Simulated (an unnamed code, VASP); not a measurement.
Cr: VASP beside the unnamed code

The input POSCAR:

```
Cr
1.0
    0.0000000000      2.8839000000      2.8839000000
    2.8839000000      0.0000000000      2.8839000000
    2.8839000000      2.8839000000      0.0000000000
Cr
4
Direct
    0.0000000000      0.0000000000      0.0000000000
    0.2500000000      0.2500000000      0.2500000000
    0.5000000000      0.5000000000      0.5000000000
    0.7500000000      0.7500000000      0.7500000000
```

INCAR.step1

```
SYSTEM = Cr
ALGO     = Normal         ! electronic algorithm
EDIFF    = 1E-4           ! SCF threshold, eV
ENCUT    = 520            ! plane-wave cutoff, eV
GGA      = PE             ! functional
ISMEAR   = -1             ! smearing method
LASPH    = .TRUE.         ! aspherical terms in the spheres
LCHARG   = .FALSE.        ! write CHGCAR
LREAL    = .FALSE.        ! projectors in reciprocal space
LWAVE    = .TRUE.         ! write WAVECAR
NBANDS   = 32             ! bands
NELM     = 60             ! most SCF steps
PREC     = Accurate       ! precision mode
SIGMA    = 0.08           ! smearing width, eV
```

INCAR.step2

```
SYSTEM = Cr
ALGO     = Normal         ! electronic algorithm
EDIFF    = 1E-6           ! SCF threshold, eV
ENCUT    = 520            ! plane-wave cutoff, eV
ISIF     = 2              ! what is computed and relaxed
ISMEAR   = -1             ! smearing method
ISTART   = 1            
LASPH    = .TRUE.         ! aspherical terms in the spheres
LCHARG   = .FALSE.        ! write CHGCAR
LMIXTAU  = .TRUE.       
LREAL    = .FALSE.        ! projectors in reciprocal space
LWAVE    = .FALSE.        ! write WAVECAR
METAGGA  = R2SCAN         ! meta-GGA
NBANDS   = 32             ! bands
NELM     = 60             ! most SCF steps
PREC     = Accurate       ! precision mode
SIGMA    = 0.08           ! smearing width, eV
```

Contents of KPOINTS:

```
k-points
0
G
  9 9 9
  0 0 0
```

Input for the unnamed code:

```yaml
crystal:
  lattice:
    - [0.0, 2.8839, 2.8839]
    - [2.8839, 0.0, 2.8839]
    - [2.8839, 2.8839, 0.0]
  atoms:
    - { symbol: Cr, position: [0.0, 0.0, 0.0] }
    - { symbol: Cr, position: [0.25, 0.25, 0.25] }
    - { symbol: Cr, position: [0.5, 0.5, 0.5] }
    - { symbol: Cr, position: [0.75, 0.75, 0.75] }
kpoints:
  mp_grid: { grid: [9, 9, 9] }
scf:
  occupations: { method: fermi_dirac, width: 0.08 }
  lower_state_search: "off"
hamiltonian:
  xc: r2scan
  pseudopotentials: { kind: paw }
output:
  forces: true
  stress: true
  eigenvalues: true
  write_density: true
  write_potential: true
  elf: true
  volumetric_format: npy
```

Alike in both runs: task single point; functional r2SCAN; k mesh 9 × 9 × 9; occupations fermi-dirac, width 0.08 eV; no spin polarisation.

|  | VASP | unnamed code |
| --- | --- | --- |
| version | VASP 6.6.1 | unnamed code |
| potentials or method | VASP PAW PBE potentials, release 64 (Cr_pv) | PAW with the unnamed code's default frozen-core files, scalar-relativistic |
| plane-wave cutoff (eV) | 520 | 500 |
| valence electrons in the cell | 48 | 56 |

```csv
,VASP,unnamed code,unnamed code less VASP
pressure (GPa),-13.5,-14.0,-0.51
```

The two sets of potentials don't hold the same shells in valence.

Caveats: the PAW data sets were made with another functional, which shifts forces and pressure a little (VASP); the run has no spin polarisation. Spin polarisation is off, so any magnetic state and its effect on volume and gap are missing.

How long it took:

- unnamed code: 4.2 s of wall time on 2 threads of an Arm Neoverse V2, started by `dft run input.yaml --threads 2 --pin off --max-ram 6144MiB --backend cpu --events-out ev --progress --plain --runs-dir out`.

Each time is that of a single run on a host shared with other jobs, which can slow it. A time includes anything else that the run computed. The unnamed code was a development build.
